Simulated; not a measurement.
Runs of the program on TiNi. The structure is cubic, space group Pm-3m (No. 221). The conventional cell has a = 2.988 Å, b = 2.988 Å, c = 2.988 Å, α = 90.00°, β = 90.00°, γ = 90.00°. Ni (site symmetry m-3m) is surrounded by 8 Ti at 2.59 Å. Ti (site symmetry m-3m) has 8 Ni at 2.59 Å as nearest neighbours. The cell comes from a database or a generator and needn't be the stable form of this composition.

```tsv
task	level	cell	k mesh	points for each segment of the path	mesh quality	gap on the mesh (eV)	pressure (GPa)	moment (μB)	relaxed volume (Å³/atom)
band structure	PBEsol	as given	9 × 9 × 9	14	not flagged	none	-3.1	0.00	-
band structure	HSE03	as given	5 × 5 × 5	4	coarse	none	0.2	0.00	-
relaxation of cell and atoms	HSE03	relaxed	5 × 5 × 5	-	coarse	none	0.0	0.00	13.36
band structure	LDA	as given	9 × 9 × 9	14	not flagged	none	-8.7	0.00	-
relaxation of cell and atoms	LDA	relaxed	9 × 9 × 9	-	not flagged	-	0.0	0.00	12.67
band structure	RPBE	as given	9 × 9 × 9	14	not flagged	none	(b)	0.00	-
relaxation of cell and atoms	PBEsol	relaxed	9 × 9 × 9	-	not flagged	-	0.0	0.00	(a)
```

Alike in all rows: potentials or basis built-in PAW; spin collinear, ferromagnetic start; cutoff (eV) 420; smearing fermi-dirac 0.05 eV.

Problem. Fill in the values left out.

Solution. (a) 13.10; (b) 8.1.

Caveats: some runs use coarse meshes; the PAW data sets come from PBE, with cores solved anew for the run's functional, which leaves a small shift of forces and pressure; the starting moments weren't kept; the plane-wave basis is chosen anew once the cell has moved, so the energies of steps on either side of that aren't comparable (some runs); the magnetic or orbital state may not be the lowest (some runs); the thresholds are loose for stress (some runs).

A gap of «none» marks a metal or a gap under the smearing width.

Runs at the PBE level aren't shown here.

Wall times with 2 atoms in the input: RPBE band structure, 1.5 s; LDA band structure, 1.6 s; PBEsol band structure, 1.6 s; PBEsol cell relaxation, 2.3 s; LDA cell relaxation, 2.4 s; HSE03 cell relaxation, 87 s; HSE03 band structure, 3 min. They ran on 2 threads of AMD EPYC 9R45 (Zen 5) or Intel Xeon Platinum 8259CL (Skylake/Cascade Lake). Launch command: `dft run input.yaml --threads 2 --pin off --max-ram 5632MiB --backend cpu --events-out ev --progress --plain --runs-dir out`. This isn't a like-for-like benchmark. The hosts were shared with other jobs. The program was a development build.
